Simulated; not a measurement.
SrBi2O6:

```xyz
9
Lattice="5.5406 0.0000 0.0000 -2.7703 4.7983 0.0000 0.0000 0.0000 5.3400" Properties=species:S:1:pos:R:3 pbc="T T T"
Bi    2.7703    1.5994    2.6700
Bi    0.0000    3.1989    2.6700
Sr    0.0000    0.0000    0.0000
O     1.7392    3.0124    3.8640
O     2.0622    0.0000    3.8640
O    -1.0311    1.7859    3.8640
O     1.0311    1.7859    1.4760
O    -1.7392    3.0124    1.4760
O     3.4784    0.0000    1.4760
```

Base run:

* Program: an electronic-structure code
* Functional: PBEsol
* Potentials or basis: built-in PAW
* Cutoff: 420 eV (not typed: the program's choice for these potentials)
* k mesh: 6 × 6 × 5
* Occupations: fermi-dirac, width 0.05 eV
* Spin: no spin polarisation

Its results: band gap on the k mesh 1.40 eV, indirect (least direct gap 1.64 eV); pressure 0.7 GPa; largest force 0.137 eV/Å.

Question: The run is repeated on the same cell with these changes: functional from PBEsol to r2SCAN; cutoff from 420 eV (not typed: the program's choice for these potentials) to 500 eV (not typed: the program's choice for these potentials). What comes out?

Answer: Band gap on the k mesh 1.83 eV, indirect (least direct gap 2.04 eV); pressure 0.3 GPa; largest force 0.366 eV/Å.

r2SCAN gives the wider gap, since meta-GGAs in the generalised Kohn-Sham scheme recover part of the derivative discontinuity.

Caveats: spin-orbit coupling is left out, which as a rule narrows the gap of such compounds by several tenths of an eV; the PAW data sets come from PBE, with cores solved anew for the run's functional, which leaves a small shift of forces and pressure.

A k mesh can miss the band edges.

Wall-clock times with 9 atoms in the input: PBEsol band structure, 14 s; r2SCAN band structure, 19 s. They ran on 4 threads of Intel Xeon at 2.7 GHz. Launch command: `dft run input.yaml --threads 4 --pin off --max-ram 11264MiB --backend cpu --events-out ev --progress --plain --runs-dir out`. The times give a sense of scale, and aren't a controlled comparison. The hosts were shared, and the program was a development build.
